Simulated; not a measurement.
ZnPt:

```
Pt Zn
1.0
     2.86400    0.00000    0.00000
     0.00000    2.86400    0.00000
     0.00000    0.00000    3.51000
Pt Zn
1 1
Cartesian
  0.0000 0.0000 0.0000
  1.4320 1.4320 1.7550
```

```yaml
Program: an electronic-structure code
Task: relaxation of cell and atoms
Functional: LDA
Potentials_or_basis: built-in PAW
Cutoff: "420 eV (not typed: the program's choice for these potentials)"
k_mesh: 9 × 9 × 8
Occupations: fermi-dirac, width 0.05 eV
Spin: no spin polarisation
Hubbard_terms: Pt d U = 8 eV
```

At the start: volume 14.40 Å³/atom.

**Question.** How do energy, volume and symmetry change on relaxing?

**Answer.** It ends after 7 steps and the volume is 13.59 Å³/atom (-5.6 %); space group P4/mmm (No. 123, to 0.05 Å).

Step by step:
| step | energy change (eV) | largest force (eV/Å) | volume (Å³) |
| --- | --- | --- | --- |
| 1 | 0.0000 | 0.0000 | 28.79 |
| 2 | -0.0470 | 0.0000 | 26.53 |
| 3 | -0.0608 | 0.0000 | 27.26 |
| 4 | -0.0619 | 0.0000 | 27.21 |
| 5 | -0.0623 | 0.0000 | 27.17 |
| 6 | -0.0623 | 0.0000 | 27.18 |
| 7 | -0.0616 | 0.0000 | 27.18 |

Final structure:
```
CELL_PARAMETERS angstrom
2.86048 0.00000 0.00000
0.00000 2.86048 0.00000
0.00000 0.00000 3.32147
ATOMIC_POSITIONS crystal
Pt 0.00000 0.00000 0.00000
Zn 0.50000 0.50000 0.50000
```

Caveat: the plane-wave basis is chosen anew once the cell has moved, so the energies of steps on either side of that aren't comparable; U without spin polarisation on a metal has little footing; the PAW data sets come from PBE, with cores solved anew for the run's functional, which leaves a small shift of forces and pressure; the U is typed as a test and isn't derived for this compound.

Cost: the LDA+U cell relaxation behind this (2 atoms in its input) took 12 s of wall time on 2 threads of Arm Neoverse V2, with a peak memory of 0.36 GiB. The command was `dft run input.yaml --threads 2 --pin off --max-ram 5632MiB --backend cpu --events-out ev --progress --plain --runs-dir out`. The host was shared, and the program was a development build.
